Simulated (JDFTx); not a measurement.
# BiBrO (P4/nmm) in JDFTx: reference runs

Aim: a first look at BiBrO with PBEsol, on the cell as given and on a disturbed one.

Everything below comes from runs of JDFTx 1.7.0 (patched build). Logs are shortened: lines on timing, memory, paths and dates and some standing lists are left out, and cuts for length are marked. The log counts tension as positive stress, the text compression.

## 1. The crystal as given

It takes space group P4/nmm (No. 129, tetragonal). The conventional cell has a = 3.916 Å, b = 3.916 Å, c = 8.077 Å, α = 90.00°, β = 90.00°, γ = 90.00°. Bi (site symmetry 4mm) is surrounded by 4 O at 2.32 Å. Br (site symmetry 4mm) has 4 Bi at 3.18 Å and 4 O at 3.42 Å as nearest neighbours. O (site symmetry -4m2) has 4 Bi at 2.32 Å as nearest neighbours.

## 2. Single point, PBEsol

BiBrO.in

```
lattice \
    7.4001675040     0.0000000000     0.0000000000 \
    0.0000000000     7.4001675040     0.0000000000 \
    0.0000000000     0.0000000000    15.2633179086
coords-type Lattice
ion Bi     0.5000000000     0.0000000000     0.8460000000 1
ion Bi     0.0000000000     0.5000000000     0.1540000000 1
ion Br     0.5000000000     0.0000000000     0.3470000000 1
ion Br     0.0000000000     0.5000000000     0.6530000000 1
ion O      0.5000000000     0.5000000000     0.0000000000 1
ion O      0.0000000000     0.0000000000     0.0000000000 1

ion-species pseudo/Bi.upf
ion-species pseudo/Br.upf
ion-species pseudo/O.upf
elec-cutoff 42 336
elec-ex-corr gga-PBEsol
kpoint-folding 7 7 4
elec-smearing Fermi 0.0018374661
elec-n-bands 37
electronic-SCF nIterations 100 energyDiffThreshold 1e-09
electronic-minimize nIterations 30 energyDiffThreshold 1e-7
converge-empty-states yes
forces-output-coords Cartesian

dump-name run.$VAR
dump End Ecomponents EigStats BandEigs Kpoints Forces Stress ElecDensity Dtot KEdensity
```

Potentials or basis: PseudoDojo-SR-PBEsol-0.4.1-standard with smoothed tails.

Command:

```bash
$ jdftx -c 1 -i BiBrO.in -o BiBrO.out
```

Output:

```text
*************** JDFTx 1.7.0 (patched build) ***************

Input parsed successfully to the following command list (including defaults):
[... the input with its defaults ...]

---------- Setting up symmetries ----------

Found 16 point-group symmetries of the bravais lattice
Found 16 space-group symmetries with basis
Applied RMS atom displacement 0 bohrs to make symmetries exact.

---------- Initializing the Grid ----------
R =
[      7.40017            0            0  ]
[            0      7.40017            0  ]
[            0            0      15.2633  ]
unit cell volume = 835.857
G =
[    0.84906          0          0  ]
[          0    0.84906          0  ]
[          0          0   0.411653  ]
Minimum fftbox size, Smin = [  64  64  128  ]
Chosen fftbox size, S = [  64  64  128  ]

---------- Initializing tighter grid for wavefunction operations ----------
R =
[      7.40017            0            0  ]
[            0      7.40017            0  ]
[            0            0      15.2633  ]
unit cell volume = 835.857
G =
[    0.84906          0          0  ]
[          0    0.84906          0  ]
[          0          0   0.411653  ]
Minimum fftbox size, Smin = [  44  44  92  ]
Chosen fftbox size, S = [  48  48  96  ]

---------- Exchange Correlation functional ----------
Initalized PBEsol GGA exchange.
Initalized PBEsol GGA correlation.

---------- Setting up pseudopotentials ----------
Width of ionic core gaussian charges (only for fluid interactions / plotting) set to 0

Reading pseudopotential file 'pseudo/Bi.upf':
  'Bi' pseudopotential, 'PBESOL' functional
  Generated using ONCVPSP code by D. R. Hamann
  15 valence electrons, 3 orbitals, 6 projectors, 1001 radial grid points, with lMax = 2
    5D    l: 2   occupation: 10.0   eigenvalue: -0.994461
    6S    l: 0   occupation:  2.0   eigenvalue: -0.534159
    6P    l: 1   occupation:  3.0   eigenvalue: -0.168956
  Core radius for overlap checks: 2.37 bohrs.

Reading pseudopotential file 'pseudo/Br.upf':
  'Br' pseudopotential, 'PBESOL' functional
  Generated using ONCVPSP code by D. R. Hamann
  7 valence electrons, 2 orbitals, 6 projectors, 1001 radial grid points, with lMax = 2
    4S    l: 0   occupation:  2.0   eigenvalue: -0.739906
    4P    l: 1   occupation:  5.0   eigenvalue: -0.288675
  Core radius for overlap checks: 1.88 bohrs.

Reading pseudopotential file 'pseudo/O.upf':
  'O' pseudopotential, 'PBESOL' functional
  Generated using ONCVPSP code by D. R. Hamann
  6 valence electrons, 2 orbitals, 5 projectors, 936 radial grid points, with lMax = 2
    2S    l: 0   occupation:  2.0   eigenvalue: -0.874950
    2P    l: 1   occupation:  4.0   eigenvalue: -0.329796
  Core radius for overlap checks: 1.39 bohrs.

Initialized 3 species with 6 total atoms.

Folded 1 k-points by 7x7x4 to 196 k-points.

---------- Setting up k-points, bands, fillings ----------
Reduced to 30 k-points under symmetry.
Computing the number of bands and number of electrons
Calculating initial fillings.
nElectrons:  56.000000   nBands: 37   nStates: 30

----- Setting up reduced wavefunction bases (one per k-point) -----
average nbasis = 10866.668 , ideal nbasis = 10866.758

---------- Setting up ewald sum ----------
Optimum gaussian width for ewald sums = 2.787804 bohr.
Real space sum over 847 unit cells with max indices [  5  5  3  ]
Reciprocal space sum over 3549 terms with max indices [  6  6  10  ]

---------- Allocating electronic variables ----------
Initializing wave functions:  linear combination of atomic orbitals
Note: number of bands (37) exceeds available atomic orbitals (34)
Bi pseudo-atom occupations:   s ( 2 )  p ( 3 )  d ( 10 )
Br pseudo-atom occupations:   s ( 2 )  p ( 5 )
O pseudo-atom occupations:   s ( 2 )  p ( 4 )
	FillingsUpdate:  mu: +0.514566943  nElectrons: 56.000000
LCAOMinimize: Iter:   0  F: -201.2901383355356586  |grad|_K:  6.896e-03  alpha:  1.000e+00
	FillingsUpdate:  mu: +0.451418532  nElectrons: 56.000000
LCAOMinimize: Iter:   1  F: -201.4978061226433681  |grad|_K:  4.936e-03  alpha:  1.156e-01  linmin: -4.123e-01  cgtest:  8.671e-01
LCAOMinimize: Encountered beta<0, resetting CG.
[... 14 lines of inner loops ...]
LCAOMinimize: Iter:   8  F: -201.6876060757477944  |grad|_K:  1.784e-06  alpha:  6.827e-01  linmin:  1.989e-04  cgtest: -2.276e-03
	FillingsUpdate:  mu: +0.340240934  nElectrons: 56.000000
LCAOMinimize: Iter:   9  F: -201.6876060898408696  |grad|_K:  8.098e-07  alpha:  2.158e-01  linmin: -4.733e-05  cgtest:  1.523e-03
LCAOMinimize: Converged (|Delta F|<1.000000e-06 for 2 iters).

-------- Electronic minimization -----------
Will mix electronic density at each iteration.
	FillingsUpdate:  mu: +0.340240934  nElectrons: 56.000000
	FillingsUpdate:  mu: +0.325201530  nElectrons: 56.000000
SCF: Cycle:  0   F: -201.786429041548928   dF: -9.882e-02   |Residual|: 2.444e-01   |deigs|: 7.754e-02
	FillingsUpdate:  mu: +0.316946204  nElectrons: 56.000000
SCF: Cycle:  1   F: -201.853650942567867   dF: -6.722e-02   |Residual|: 5.696e-02   |deigs|: 1.755e-02
	FillingsUpdate:  mu: +0.317742650  nElectrons: 56.000000
SCF: Cycle:  2   F: -201.884326905074914   dF: -3.068e-02   |Residual|: 3.992e-02   |deigs|: 7.439e-03
	FillingsUpdate:  mu: +0.317609723  nElectrons: 56.000000
SCF: Cycle:  3   F: -201.886651587480259   dF: -2.325e-03   |Residual|: 1.297e-02   |deigs|: 1.812e-03
	FillingsUpdate:  mu: +0.318446534  nElectrons: 56.000000
SCF: Cycle:  4   F: -201.887117471931390   dF: -4.659e-04   |Residual|: 3.864e-03   |deigs|: 1.340e-03
	FillingsUpdate:  mu: +0.318715554  nElectrons: 56.000000
SCF: Cycle:  5   F: -201.887163283840749   dF: -4.581e-05   |Residual|: 1.823e-03   |deigs|: 5.721e-04
	FillingsUpdate:  mu: +0.318824222  nElectrons: 56.000000
SCF: Cycle:  6   F: -201.887167525518350   dF: -4.242e-06   |Residual|: 4.815e-04   |deigs|: 1.879e-04
	FillingsUpdate:  mu: +0.318853610  nElectrons: 56.000000
SCF: Cycle:  7   F: -201.887167955459688   dF: -4.299e-07   |Residual|: 1.626e-04   |deigs|: 9.570e-05
	FillingsUpdate:  mu: +0.318851951  nElectrons: 56.000000
SCF: Cycle:  8   F: -201.887168007495973   dF: -5.204e-08   |Residual|: 6.814e-05   |deigs|: 7.382e-05
	FillingsUpdate:  mu: +0.318853614  nElectrons: 56.000000
SCF: Cycle:  9   F: -201.887168023094148   dF: -1.560e-08   |Residual|: 2.868e-05   |deigs|: 7.533e-05
	FillingsUpdate:  mu: +0.318853334  nElectrons: 56.000000
SCF: Cycle: 10   F: -201.887168027881245   dF: -4.787e-09   |Residual|: 1.442e-05   |deigs|: 6.260e-05
	FillingsUpdate:  mu: +0.318853394  nElectrons: 56.000000
SCF: Cycle: 11   F: -201.887168029358435   dF: -1.477e-09   |Residual|: 4.801e-06   |deigs|: 5.702e-05
	FillingsUpdate:  mu: +0.318853404  nElectrons: 56.000000
SCF: Cycle: 12   F: -201.887168029848652   dF: -4.902e-10   |Residual|: 1.857e-06   |deigs|: 4.569e-05
	FillingsUpdate:  mu: +0.318853415  nElectrons: 56.000000
SCF: Cycle: 13   F: -201.887168030028931   dF: -1.803e-10   |Residual|: 2.267e-06   |deigs|: 3.404e-05
SCF: Converged (|Delta E|<1.000000e-09 for 2 iters).

Setting wave functions to eigenvectors of Hamiltonian
Converging empty states (this may take a while): |deigs|: 4.830e-04

# Stress tensor in Cartesian coordinates [Eh/a0^3]:
[ -1.03365e-05            0            0  ]
[            0 -1.03365e-05            0  ]
[            0            0 -1.78851e-05  ]

# Ionic positions in lattice coordinates:
ion Bi   0.500000000000000   0.000000000000000   0.846000000000000 1
ion Bi   0.000000000000000   0.500000000000000   0.154000000000000 1
ion Br   0.500000000000000   0.000000000000000   0.347000000000000 1
ion Br   0.000000000000000   0.500000000000000   0.653000000000000 1
ion O   0.500000000000000   0.500000000000000   0.000000000000000 1
ion O   0.000000000000000   0.000000000000000   0.000000000000000 1

# Forces in Cartesian coordinates:
force Bi   0.000000000000000   0.000000000000000  -0.004832957326611 1
force Bi   0.000000000000000   0.000000000000000   0.004832957326611 1
force Br  -0.000000000000000   0.000000000000000  -0.002535917725720 1
force Br  -0.000000000000000   0.000000000000000   0.002535917725719 1
force O   0.000000000000000   0.000000000000000  -0.000000000000000 1
force O  -0.000000000000000   0.000000000000000   0.000000000000000 1

# Energy components:
   Eewald =     -129.2264190074012618
       EH =       71.0596024996735167
     Eloc =     -186.6750928536091294
      Enl =      -31.4003392097731577
      Exc =      -61.5375078520238574
 Exc_core =       26.4627452121102813
       KE =      109.4298431809981054
-------------------------------------
     Etot =     -201.8871680300255207
       TS =        0.0000000000034187
-------------------------------------
        F =     -201.8871680300289313

IonicMinimize: Iter:   0  F: -201.887168030028931  |grad|_K:  1.819e-03
IonicMinimize: None of the convergence criteria satisfied after 0 iterations.

#--- Lowdin population analysis ---
# oxidation-state Bi +1.235 +1.235
# oxidation-state Br -0.351 -0.351
# oxidation-state O -0.771 -0.771

Dumping 'run.eigStats' ...
	eMin: -0.533719 at state 0 ( [ +0.000000 +0.000000 +0.000000 ] spin 0 )
	HOMO: +0.278923 at state 11 ( [ +0.000000 +0.428571 +0.500000 ] spin 0 )
	mu  : +0.318853
	LUMO: +0.355208 at state 2 ( [ +0.000000 +0.000000 +0.500000 ] spin 0 )
	eMax: +0.671195 at state 28 ( [ +0.428571 +0.428571 +0.250000 ] spin 0 )
	HOMO-LUMO gap: +0.076285
	Optical gap  : +0.083345 at state 2 ( [ +0.000000 +0.000000 +0.500000 ] spin 0 )
Done!
[note: mu as printed may lie anywhere between the filled and the empty levels]
```

Run time: 6.8 min. Hardware: 1 thread of Intel Xeon 6975P-C (Granite Rapids), shared host; peak memory 0.78 GiB.

What came out:

```
Free energy            : -5493.6297 eV
Pressure               : 0.4 GPa
Largest force          : 0.249 eV/Å
Band gap on the k mesh : 2.08 eV, indirect (least direct gap 2.27 eV)
Loewdin charges        : Bi +1.24; Br -0.35; O -0.77 e
```

Forces in eV/Å, atoms in the order of the input:
```
Bi   0.000  0.000 -0.249
Bi   0.000  0.000  0.249
Br   0.000  0.000 -0.130
Br   0.000  0.000  0.130
O    0.000  0.000  0.000
O    0.000  0.000  0.000
```

Stress tensor (GPa, compression positive):
```
0.30 0.00 0.00
0.00 0.30 0.00
0.00 0.00 0.53
```

Caveat: spin-orbit coupling is left out, which as a rule narrows the gap of such compounds by several tenths of an eV; an odd mesh through Γ misses points on the zone boundary, where band edges often lie.

## 3. Single point, PBEsol (atoms moved at random, drawn with an rms of 0.05 Å)

BiBrO.in

```
lattice \
    7.4001675040     0.0000000000     0.0000000000 \
    0.0000000000     7.4001675040     0.0000000000 \
    0.0000000000     0.0000000000    15.2633179086
coords-type Lattice
ion Bi     0.4989450000    -0.0016460000     0.8395790000 1
ion Bi     0.0093090000     0.5026050000     0.1494580000 1
ion Br     0.5130710000    -0.0023030000     0.3460120000 1
ion Br     0.0012090000     0.4958590000     0.6525110000 1
ion O      0.5013260000     0.5028170000    -0.0052890000 1
ion O      0.0181160000     0.0039090000    -0.0004530000 1

ion-species pseudo/Bi.upf
ion-species pseudo/Br.upf
ion-species pseudo/O.upf
elec-cutoff 42 336
elec-ex-corr gga-PBEsol
kpoint-folding 7 7 4
elec-smearing Fermi 0.0018374661
elec-n-bands 37
electronic-SCF nIterations 100 energyDiffThreshold 1e-09
electronic-minimize nIterations 30 energyDiffThreshold 1e-7
converge-empty-states yes
forces-output-coords Cartesian

dump-name run.$VAR
dump End Ecomponents EigStats BandEigs Kpoints Forces Stress
```

Potentials or basis: PseudoDojo-SR-PBEsol-0.4.1-standard with smoothed tails.

Command:

```bash
$ jdftx -c 1 -i BiBrO.in -o BiBrO.out
```

Output:

```text
*************** JDFTx 1.7.0 (patched build) ***************

Input parsed successfully to the following command list (including defaults):
[... the input with its defaults ...]

---------- Setting up symmetries ----------

Found 16 point-group symmetries of the bravais lattice
Found 1 space-group symmetries with basis
Applied RMS atom displacement 0 bohrs to make symmetries exact.

---------- Initializing the Grid ----------
R =
[      7.40017            0            0  ]
[            0      7.40017            0  ]
[            0            0      15.2633  ]
unit cell volume = 835.857
G =
[    0.84906          0          0  ]
[          0    0.84906          0  ]
[          0          0   0.411653  ]
Minimum fftbox size, Smin = [  64  64  128  ]
Chosen fftbox size, S = [  64  64  128  ]

---------- Initializing tighter grid for wavefunction operations ----------
R =
[      7.40017            0            0  ]
[            0      7.40017            0  ]
[            0            0      15.2633  ]
unit cell volume = 835.857
G =
[    0.84906          0          0  ]
[          0    0.84906          0  ]
[          0          0   0.411653  ]
Minimum fftbox size, Smin = [  44  44  92  ]
Chosen fftbox size, S = [  48  48  96  ]

---------- Exchange Correlation functional ----------
Initalized PBEsol GGA exchange.
Initalized PBEsol GGA correlation.

---------- Setting up pseudopotentials ----------
Width of ionic core gaussian charges (only for fluid interactions / plotting) set to 0

[... 88 lines left out ...]
	FillingsUpdate:  mu: +0.319088296  nElectrons: 56.000000
SCF: Cycle: 12   F: -201.886284565563273   dF: -5.006e-10   |Residual|: 2.115e-06   |deigs|: 4.912e-05
	FillingsUpdate:  mu: +0.319088343  nElectrons: 56.000000
SCF: Cycle: 13   F: -201.886284565750458   dF: -1.872e-10   |Residual|: 1.978e-06   |deigs|: 4.011e-05
SCF: Converged (|Delta E|<1.000000e-09 for 2 iters).

Setting wave functions to eigenvectors of Hamiltonian
Converging empty states (this may take a while): |deigs|: 5.458e-04

# Stress tensor in Cartesian coordinates [Eh/a0^3]:
[ -2.41559e-06  3.26499e-07  2.60235e-05  ]
[  3.26499e-07 -1.76733e-05  4.77034e-06  ]
[  2.60235e-05  4.77034e-06  -1.1243e-05  ]

# Ionic positions in lattice coordinates:
ion Bi   0.498945000000000  -0.001646000000000   0.839579000000000 1
ion Bi   0.009309000000000   0.502605000000000   0.149458000000000 1
ion Br   0.513071000000000  -0.002303000000000   0.346012000000000 1
ion Br   0.001209000000000   0.495859000000000   0.652511000000000 1
ion O   0.501326000000000   0.502817000000000  -0.005289000000000 1
ion O   0.018116000000000   0.003909000000000  -0.000453000000000 1

# Forces in Cartesian coordinates:
force Bi   0.002639831332256   0.001260986559715   0.001066018227732 1
force Bi  -0.001059562215846   0.000174554268926   0.006371618435547 1
force Br  -0.001241508256685   0.000544015807545  -0.002903978257387 1
force Br   0.001879902197746   0.000892816150872   0.000937253767264 1
force O   0.006127528632794  -0.001144907888163  -0.000072719911120 1
force O  -0.008339589040539  -0.001724241974992  -0.005404757219411 1

# Energy components:
   Eewald =     -129.5505325439152102
       EH =       70.7529096879850385
     Eloc =     -186.0407595530259641
      Enl =      -31.3977033878737082
      Exc =      -61.5354722776717082
 Exc_core =       26.4627450062642069
       KE =      109.4225285024903087
-------------------------------------
     Etot =     -201.8862845657470757
       TS =        0.0000000000033789
-------------------------------------
        F =     -201.8862845657504579

IonicMinimize: Iter:   0  F: -201.886284565750458  |grad|_K:  3.395e-03
IonicMinimize: None of the convergence criteria satisfied after 0 iterations.

#--- Lowdin population analysis ---
# oxidation-state Bi +1.224 +1.241
# oxidation-state Br -0.363 -0.334
# oxidation-state O -0.771 -0.771

Dumping 'run.eigStats' ...
	eMin: -0.533476 at state 0 ( [ +0.000000 +0.000000 +0.000000 ] spin 0 )
	HOMO: +0.279302 at state 13 ( [ +0.000000 +0.428571 +0.500000 ] spin 0 )
	mu  : +0.319088
	LUMO: +0.355397 at state 2 ( [ +0.000000 +0.000000 +0.500000 ] spin 0 )
	eMax: +0.670194 at state 85 ( [ +0.428571 +0.428571 +0.500000 ] spin 0 )
	HOMO-LUMO gap: +0.076096
	Optical gap  : +0.083713 at state 2 ( [ +0.000000 +0.000000 +0.500000 ] spin 0 )
Done!
[note: mu as printed may lie anywhere between the filled and the empty levels]
```

Run time: 27 min. Hardware: 1 thread of AMD EPYC 7R32 (Zen 2), shared host; peak memory 2.3 GiB.

What came out:

* Free energy: -5493.6057 eV
* Pressure: 0.3 GPa
* Largest force: 0.519 eV/Å
* Band gap on the k mesh: 2.07 eV, indirect (least direct gap 2.28 eV)
* Loewdin charges: Bi +1.22, +1.24; Br -0.36, -0.33; O -0.77 e

Forces in eV/Å, atoms in the order of the input:
```
Bi   0.136  0.065  0.055
Bi  -0.054  0.009  0.328
Br  -0.064  0.028 -0.149
Br   0.097  0.046  0.048
O    0.315 -0.059 -0.004
O   -0.429 -0.089 -0.278
```

Stress tensor (GPa, compression positive):
```
 0.07 -0.01 -0.77
-0.01  0.52 -0.14
-0.77 -0.14  0.33
```

Levels at points of the mesh, in eV from the valence-band top:
| k point | band 26 | band 27 | band 28 | band 29 | band 30 | band 31 |
| --- | --- | --- | --- | --- | --- | --- |
| (0.00, 0.00, 0.00) | -0.82 | -0.78 | -0.71 | 2.27 | 3.20 | 4.84 |
| (0.00, 0.00, 0.50) | -0.52 | -0.52 | -0.21 | 2.07 | 2.43 | 4.66 |

Caveat: spin-orbit coupling is left out, which as a rule narrows the gap of such compounds by several tenths of an eV; an odd mesh through Γ misses points on the zone boundary, where band edges often lie.
